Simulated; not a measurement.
# WN2: the cost of one run

Program: an electronic-structure code. Level of theory: DFT PBE+D3(BJ), scalar-relativistic, plane waves, PAW. These are calculated values, not measurements.

17 further runs of the same task are left out: 17 set aside as unsound or not needed.

**1. The starting structure**

It takes space group R-3m (No. 166, trigonal). Conventional cell: a = 3.006 Å, b = 3.006 Å, c = 14.223 Å, α = 90.00°, β = 90.00°, γ = 120.00°. W (site symmetry -3m) has 6 N at 2.02 Å as nearest neighbours. N (site symmetry 3m) is surrounded by 3 W at 2.02 Å.

As a file:

```
W N
1.0
     1.50294    0.86772    4.74100
    -1.50294    0.86772    4.74100
     0.00000   -1.73545    4.74100
W N
1 2
Direct
  0.00000 0.00000 0.00000
  0.26017 0.26017 0.26017
  0.73983 0.73983 0.73983
```

It is the result of an earlier relaxation at this level (volume 12.37 Å³/atom; gap on the mesh: 0.11 eV).

**2. Plan of the line**

The energy is mapped over two homogeneous strains (x along [1 0 0], y along [1 2 0], z along [0 0 1] of the conventional cell).

- strain +e along x and -e along y: 7 values from −7.00 to 7.00 %
- strain +e along z and -e/2 along x and y: 7 values from −4.00 to 4.00 %

Nothing else is relaxed (fractional coordinates fixed). Energies count from the relaxed crystal. Points are written as (first, second).

**3. Point (−2.33 %, −4.00 %)**

Input file input.yaml:

```yaml
crystal:
  lattice:
    - [1.4979816855, 0.9052960499, 4.5513557539]
    - [-1.4979816855, 0.9052960499, 4.5513557539]
    - [0.0, -1.8105920999, 4.5513557539]
  atoms:
    - { symbol: W, position: [0.0, 0.0, 0.0] }
    - { symbol: "N", position: [0.2601709839, 0.2601709839, 0.2601709839] }
    - { symbol: "N", position: [0.7398290161, 0.7398290161, 0.7398290161] }
basis:
  ecutwfc: 520.0
kpoints:
  mp_grid: { grid: [15, 15, 15] }
hamiltonian:
  xc: pbe
  dispersion: d3bj
scf:
  occupations: { method: gaussian, width: 0.03 }
output:
  forces: true
  stress: true
  eigenvalues: true
```

Run with:

```console
$ dft run input.yaml --threads 1 --pin off --max-ram 2048MiB --backend cpu --events-out ev --progress --plain --runs-dir out
```

What time and memory should one allow on 1 thread of AMD EPYC 9R45 (Zen 5), shared host?

About 12 s, with a peak of 0.84 GiB.
